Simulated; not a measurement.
**Pt: a scan of SCF settings**

The cell (1 atom) is Pt as a measured crystal structure (space group Fm-3m). Source: COD entry 1011109, which need not be the ambient phase.

```
CELL_PARAMETERS angstrom
0.00000 1.96900 1.96900
1.96900 0.00000 1.96900
1.96900 1.96900 0.00000
ATOMIC_POSITIONS crystal
Pt 0.00000 0.00000 0.00000
```

Numbers behind element symbols give the atom's place in this list.

These are results of a development build ahead of 0.2.0, DFT, r2SCAN, PAW, plane waves, scalar-relativistic, not measurements.

```json
{"Plane-wave cutoff": "500 eV", "k-point mesh": "12×12×12 (Γ-centred)", "Occupations": "Gaussian smearing, 0.1 eV", "Spin": "off"}
```

The starting density is a sum of atomic densities corrected by a trained network, so it is already close to self-consistency.

Command:
```sh
dft run input.yaml --threads 2 --pin off --max-ram 5120MiB --backend cpu --events-out ev --progress --plain --runs-dir out
```

Machine: 2 threads of Intel(R) Xeon(R) 6975P-C (Granite Rapids), on a shared host.

One run per row. The search for lower states is off throughout, and rows that name a mixer don't switch to direct minimisation unless they say so. “A, then B” is a new run with the settings A changed by B. Counts include iterations that the program adds to test a close or to solve more bands, and some failed runs stop two short of their limit.

```csv
settings,iteration limit,outcome,wall time (s),result against the default run
default SCF settings,default,converged in 6 iterations,0.83,reference
"linear mixing, β 0.05, no preconditioner",80,not converged after 80 iterations,3.6,slow
"linear mixing, β 0.05, no preconditioner, then iteration limit raised to 200",200,converged in 102 iterations,4.5,the same free energy
"linear mixing, β 0.05, no preconditioner, then Kerker preconditioner added",80,not converged after 80 iterations,3.8,slow
"linear mixing, β 0.05, no preconditioner, then mixing history raised to 8",80,converged in 9 iterations,0.96,the same free energy
"linear mixing, β 0.05, no preconditioner, then β raised to 0.5",80,converged in 9 iterations,0.94,the same free energy
direct minimisation,150,converged in 4 iterations,1.6,the same free energy
"one k-point (Gamma), no switch to direct minimisation",80,converged in 7 iterations,0.44,"free energy shifted by -9830 meV/atom, pressure -39.8 GPa against 0.6"
"Anderson, β 0.2, history 8, no preconditioner",80,converged in 8 iterations,0.92,the same free energy
"Fermi–Dirac width 0.01 eV, no switch to direct minimisation",80,converged in 6 iterations,0.84,"free energy shifted by +5.8 meV/atom, zero-width estimate shifted by +1.5 meV/atom"
fixed occupations,80,converged in 6 iterations,1,"free energy shifted by +497 meV/atom, zero-width estimate shifted by +492 meV/atom, but the bands overlap, so whole fillings don't suit this cell, pressure 9.3 GPa against 0.6"
"linear mixing, β 0.2, Kerker",80,converged in 44 iterations,2.2,the same free energy
cutoff 350 eV,80,converged in 6 iterations,0.59,"free energy shifted by +12.7 meV/atom, pressure 0.5 GPa against 0.6"
```

With the default settings (MSR1 mixing, preconditioner none) the run converges, with no gap on the k-mesh. At the default threshold and band count the same state takes 4 iterations at best (“direct minimisation”) and 102 at worst (“linear mixing, β 0.05, no preconditioner, then iteration limit raised to 200”). 2 of 13 runs gave no result.
